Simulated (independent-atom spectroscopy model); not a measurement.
Peak areas are calculated for a homogeneous solid (computed cross sections, dipole angular factors, TPP-2M paths, tabulated binding energies of the elements, no chemical shifts). The TPP-2M gap parameter is set to 0, which shortens the paths if the solid is an insulator. Listed are full shells bound by more than 14 eV, with kinetic energy above 150 eV and area above 1 % of the strongest (a doublet is listed only if both partners pass the cuts on binding and kinetic energy, and then whole if its stronger partner passes 1 %); Auger lines and the 2s levels of N, O and F are left out, and shallow levels are bands in real solids. Conditions: photon energy 1253.6 eV, 54.7° between source and analyser; density 7.955 g/cm³.

Problem. Every element of the compound shows at least one peak. Which elements are present, and in what ratio?

```tsv
binding energy (eV)	relative intensity
24.1	3.9
30.3	1.8
52.0	2.0
66.2	21.5
68.0	11.1
99.2	8.9
99.8	4.5
110.8	11.7
149.7	13.0
182.4	50.8
191.2	34.7
339.7	24.2
388.7	9.6
480.5	7.9
852.7	100.0
870.0	50.0
1008.6	23.1
```

In this model the signal per atom, relative to the largest, is 1.00 for the peak at 182.4, 0.985 for the peak at 852.7, 0.128 for the peak at 149.7.

Solution. YbSi₂Ni₂. Assignments: 24.1 Yb 5p3/2, 30.3 Yb 5p1/2, 52.0 Yb 5s, 66.2 Ni 3p3/2, 68.0 Ni 3p1/2, 99.2 Si 2p3/2, 99.8 Si 2p1/2, 110.8 Ni 3s, 149.7 Si 2s, 182.4 Yb 4d5/2, 191.2 Yb 4d3/2, 339.7 Yb 4p3/2, 388.7 Yb 4p1/2, 480.5 Yb 4s, 852.7 Ni 2p3/2, 870.0 Ni 2p1/2, 1008.6 Ni 2s. Intensity over signal per atom gives Yb 50.8/1.00 ≈ 51, Ni 100.0/0.985 ≈ 100, Si 13.0/0.128 ≈ 100, in the ratio 1 : 2 : 2.
